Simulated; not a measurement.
Choice of functional: LuSb

```
Lu Sb
1.0
     0.00000    3.03933    3.03933
     3.03933    0.00000    3.03933
     3.03933    3.03933    0.00000
Lu Sb
1 1
Cartesian
  0.0000 0.0000 0.0000
  3.0393 3.0393 3.0393
```

Atom numbers follow the list: Lu1, Sb2.

Conventional cell: a = 6.079 Å, b = 6.079 Å, c = 6.079 Å, α = 90.00°, β = 90.00°, γ = 90.00°. Lu (atom 1) has 6 Sb at 3.04 Å as nearest neighbours. Around Sb (atom 2) lie 6 Lu at 3.04 Å.

The cell is the one relaxed in the Materials Project (mp-516), not relaxed further here; entries there can be hypothetical.

No spin–orbit coupling, which matters for the heavy atoms here.

One fixed cell is solved with several functionals by PAW (frozen-core files), scalar-relativistically. A positive pressure means that the functional wants a larger cell.

The PAW files were made with PBE; their cores are remade for each functional.

Sampling and basis: a Γ-centred 12×12×12 k mesh, Fermi–Dirac smearing of 0.03 eV, cutoff 420 eV, no spin polarisation; the PAW files were made with PBE, and the program remakes their frozen cores for this functional.

Cutoffs: PBEsol 420 eV, LDA 420 eV, r²SCAN 500 eV, PBE 420 eV.

Q: Order the settings by the pressure that they give at this fixed cell, lowest first.
A. LDA
B. PBE
C. r²SCAN
D. PBEsol

A: A (-4.69 GPa), D (-2.54 GPa), C (-0.16 GPa), B (0.44 GPa).

```csv
setting,P (GPa),"lowest level at Γ above −25 eV, from the valence-band top or, without a gap, the Fermi level (eV)"
PBEsol,-2.54,-10.38
LDA,-4.69,-10.40
r²SCAN,-0.16,-10.99
PBE,0.44,-10.38
```

Cost: 4 timed runs behind this (inputs of 2 atoms) needed 11 to 26 s of wall time each, on one thread (processor not recorded). Launch command: `dft run input.yaml --threads 1 --pin off --max-ram 2048MiB --backend cpu --events-out ev --progress --plain --runs-dir out`. The program was a development build.
